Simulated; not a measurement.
The system is CuO.

```xyz
4
Lattice="2.3446 -1.7134 0.0000 2.3446 1.7134 0.0000 -0.8605 0.0000 5.0594" Properties=species:S:1:pos:R:3 pbc="T T T"
Cu    1.1723    0.8457    0.0000
Cu    0.7420   -0.8457    2.5297
O     2.0724   -0.2841    1.2836
O     1.6421    0.2841    3.8133
```

Base run:

```yaml
Program: an electronic-structure code
Functional: PBE
Potentials_or_basis: built-in PAW
Cutoff: "420 eV (not typed: the program's choice for these potentials)"
k_mesh: 10 × 10 × 5
Occupations: fermi-dirac, width 0.05 eV
Spin: no spin polarisation
Hubbard_terms: Cu d U = 4 eV
```

Its results: band gap on the k mesh none (metal or under the smearing width); pressure 7.5 GPa; largest force 0.820 eV/Å.

**Question.** The run is repeated on the same cell with these changes: hubbard terms from Cu d U = 4 eV to Cu d U = 8 eV. What comes out?

**Answer.** Band gap on the k mesh none (metal or under the smearing width); pressure 10.2 GPa; largest force 0.874 eV/Å.

Caveats: the run has no spin polarisation; U without spin polarisation on a metal has little footing.

Run times: of two timed runs behind this (PBE+U band structure; inputs of 4 atoms), the shorter took 20 s of wall time and the longer 24 s, on 2 threads of Arm Neoverse V1. The hosts were shared, so the times are rough. The program was a development build.
